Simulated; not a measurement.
**ZnO (P6_3mc): gap, valleys and masses**

```
Zn O
1.0
     3.23007    0.00000    0.00000
    -1.61503    2.79732    0.00000
     0.00000    0.00000    5.21411
Zn O
2 2
Direct
  0.33333 0.66667 0.50003
  0.66667 0.33333 0.00003
  0.66667 0.33333 0.37898
  0.33333 0.66667 0.87898
```

Level of theory, where no other is named: PBEsol, all-electron LAPW, scalar-relativistic. k mesh 8×8×4, fixed occupations, basis error target 1 meV/atom. The cell was relaxed by PAW under this functional.

Extrema are searched on a 12×12×6 mesh and refined by Newton steps; masses come from band slopes 0.005 Å⁻¹ away, 1/m* = (1/ħ²) d²E/dk², negative for holes (the finite step makes the lightest masses up to about 3 % heavy). k is in units of the reciprocal vectors.

Task: Where are the band edges, and is the gap direct?

Result: The valence maximum lies at Gamma (0.000, 0.000, 0.000) and the conduction minimum at Gamma (0.000, 0.000, 0.000), so the Kohn-Sham gap of 0.720 eV is direct.

Task: What are the electron masses at the edge?

Result: The principal masses are 0.134, 0.134, 0.136 mₑ. One valley has a density-of-states mass (m₁m₂m₃)^(1/3) = 0.134; the direction-averaged conductivity mass 3/Σ(1/mᵢ) is 0.134 mₑ.

Task: Several bands lie at or near the hole edge, or its surface isn't an ellipsoid. What are the masses by direction?

Result: 

```
direction  branch from the edge  its level at the point (eV from the edge)   m*/mₑ
        x                     1                                      0.000   -2.59
        x                     2                                      0.000  -0.147
        x                     3                                     -0.094   -2.43
        y                     1                                      0.000   -2.59
        y                     2                                      0.000  -0.147
        y                     3                                     -0.094   -2.43
        z                     1                                      0.000   -2.84
        z                     2                                      0.000   -2.84
        z                     3                                     -0.094  -0.148
      x+y                     1                                      0.000   -2.59
      x+y                     2                                      0.000  -0.147
      x+y                     3                                     -0.094   -2.43
      x+z                     1                                      0.000   -2.71
      x+z                     2                                      0.000  -0.281
      x+z                     3                                     -0.094  -0.278
      y+z                     1                                      0.000   -2.71
      y+z                     2                                      0.000  -0.281
      y+z                     3                                     -0.094  -0.278
    x+y+z                     1                                      0.000   -2.67
    x+y+z                     2                                      0.000  -0.216
    x+y+z                     3                                     -0.094  -0.394
```

Task: Along the Cartesian direction x+y the conduction slope is 0.2855 eV·Å one step out. What is it four steps out, and what does that say?

Result: 1.112 eV·Å, 3.895 times the first; a parabola would give 4, so the band flattens (non-parabolic).

Task: What gap does PAW give in the same cell?

Result: 0.704 eV, -16 meV from the LAPW value.

Task: Cells strained by ±0.5 % (all lengths, zz alone, equal engineering shears γ in yz, zx, xy; ions relaxed) give deformation potentials. How do the edge levels move, in eV per unit strain against the centre of the top valence set?

Result: 

```json
{"point": "Gamma", "k": "0.00 0.00 0.00", "side": "valence", "bands": "2", "level (eV)": "0.000", "d/dlnV": "0.00", "d/dε_zz": "0.00", "d/dγ": "0.00*", "split/ε_zz": "0.00", "split/γ": "2.45"}
{"point": "Gamma", "k": "0.00 0.00 0.00", "side": "conduction", "bands": "1", "level (eV)": "0.720", "d/dlnV": "-1.43", "d/dε_zz": "-2.75", "d/dγ": "-0.01*", "split/ε_zz": "–", "split/γ": "–"}
{"point": "A", "k": "0.00 0.00 -0.50", "side": "conduction", "bands": "2", "level (eV)": "3.405", "d/dlnV": "-2.30", "d/dε_zz": "-4.07", "d/dγ": "-0.01", "split/ε_zz": "0.00", "split/γ": "0.07"}
{"point": "M", "k": "-0.50 0.00 0.00", "side": "valence", "bands": "1", "level (eV)": "-0.854", "d/dlnV": "1.31", "d/dε_zz": "3.00", "d/dγ": "1.91", "split/ε_zz": "–", "split/γ": "–"}
{"point": "M", "k": "-0.50 0.00 0.00", "side": "conduction", "bands": "1", "level (eV)": "5.756", "d/dlnV": "-4.23", "d/dε_zz": "-4.03", "d/dγ": "2.14", "split/ε_zz": "–", "split/γ": "–"}
{"point": "M", "k": "-0.50 0.50 0.00", "side": "valence", "bands": "1", "level (eV)": "-0.854", "d/dlnV": "1.31", "d/dε_zz": "3.00", "d/dγ": "-1.90", "split/ε_zz": "–", "split/γ": "–"}
{"point": "M", "k": "-0.50 0.50 0.00", "side": "conduction", "bands": "1", "level (eV)": "5.756", "d/dlnV": "-4.23", "d/dε_zz": "-4.03", "d/dγ": "-2.15", "split/ε_zz": "–", "split/γ": "–"}
{"point": "M", "k": "0.00 -0.50 0.00", "side": "valence", "bands": "1", "level (eV)": "-0.854", "d/dlnV": "1.31", "d/dε_zz": "3.00", "d/dγ": "0.00", "split/ε_zz": "–", "split/γ": "–"}
{"point": "M", "k": "0.00 -0.50 0.00", "side": "conduction", "bands": "1", "level (eV)": "5.756", "d/dlnV": "-4.23", "d/dε_zz": "-4.03", "d/dγ": "-0.01", "split/ε_zz": "–", "split/γ": "–"}
{"point": "L", "k": "-0.50 0.00 -0.50", "side": "conduction", "bands": "2", "level (eV)": "5.608", "d/dlnV": "-1.61", "d/dε_zz": "-3.93", "d/dγ": "0.19", "split/ε_zz": "0.00", "split/γ": "3.76"}
{"point": "L", "k": "-0.50 0.50 -0.50", "side": "conduction", "bands": "2", "level (eV)": "5.608", "d/dlnV": "-1.61", "d/dε_zz": "-3.93", "d/dγ": "-0.22", "split/ε_zz": "0.00", "split/γ": "1.01"}
{"point": "L", "k": "0.00 -0.50 -0.50", "side": "conduction", "bands": "2", "level (eV)": "5.608", "d/dlnV": "-1.61", "d/dε_zz": "-3.93", "d/dγ": "-0.01", "split/ε_zz": "0.00", "split/γ": "2.75"}
```

Sets with another level within 0.15 eV are left out, since it mixes in under strain; the reference set stays in any case. Entries marked * vanish by symmetry to first order; what they show is the residue of the finite step. These cells use a basis error target of 0.5 meV/atom.

Keep in mind: semilocal gaps are low, and what follows the gap (onsets, screening, light masses) shifts with it; without spin-orbit coupling, bands that meet at the valence top are not the light and heavy holes of experiment; the frozen-core PAW files of the compared runs were fitted under PBE, their cores solved anew for this functional.

Time and hardware: 10 timed runs behind this (inputs of 4 atoms) took 1.5 s to 2.8 min of wall time each (median 29 s), on 2 threads of Intel Xeon 6975P-C (Granite Rapids). Of these: PBEsol band structure, 50 s. Launch command: `dft run input.yaml --threads 2 --pin off --max-ram 6144MiB --backend cpu --events-out ev --progress --plain --runs-dir out`. The hosts were shared, and the program was a development build.
